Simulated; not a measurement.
# Na2H6PtO6: field gradients at two levels of theory

Cell: an entry of the Crystallography Open Database (COD) whose atoms were relaxed with PBE, the cell held.

```cif
data_Na2H6PtO6
_symmetry_space_group_name_H-M 'P-3'
_symmetry_Int_Tables_number 147
_cell_length_a 5.8310
_cell_length_b 5.8310
_cell_length_c 4.7550
_cell_angle_alpha 90.000
_cell_angle_beta 90.000
_cell_angle_gamma 120.000
loop_
_atom_site_label
_atom_site_type_symbol
_atom_site_symmetry_multiplicity
_atom_site_Wyckoff_symbol
_atom_site_fract_x
_atom_site_fract_y
_atom_site_fract_z
Na Na 2 d 0.3333 0.6667 0.0553
H H 6 g 0.3244 0.1445 0.3961
Pt Pt 1 a 0.0000 0.0000 0.0000
O O 6 g 0.2976 0.0202 0.2431
```

One atom of each set is listed.

First run. The numbers come from a DFT calculation (PBE, plane waves and PAW, scalar-relativistic, 420 eV cutoff, Γ-centred 5×5×5 k-points, Fermi–Dirac smearing 0.02 eV).

```csv
site,V_zz (10²¹ V/m²),η
Na,0.61,0.00
H,3.67,0.08
Pt,1.52,0.00
O,-13.01,0.73
```

Second run. The same atoms and settings, except that the gradients are read without the response of the frozen cores to their surroundings (frozen_core: stored), which the first run includes.

(1) Given the first result, estimate the second.

Results:

(1) 

| site | V_zz | η | change of V_zz |
| --- | --- | --- | --- |
| Na | 0.60 | 0.00 | -0.01 |
| H | 3.67 | 0.08 | 0.00 |
| Pt | 1.17 | 0.00 | -0.35 |
| O | -13.34 | 0.73 | -0.33 |

The largest change of V_zz is on Pt, from 1.52 to 1.17. In per cent, |V_zz| changes by 0 on Na, 0 on H, -23 on Pt, +3 on O (all sites that start above 0.5).

Spin–orbit coupling is left out, which by the program's warning shifts gradients at and beside heavy atoms such as Pt by some per cent, and by up to a factor of two.

Of two timed runs behind this (inputs of 15 atoms), the shorter took 11 s of wall time and the longer 51 s, on one thread of Intel Xeon Platinum 8375C (Ice Lake). Launch command: `dft run input.yaml --threads 1 --pin off --max-ram 2560MiB --backend cpu --events-out ev --progress --plain --runs-dir out`. The hosts were shared, and the program was a development build.
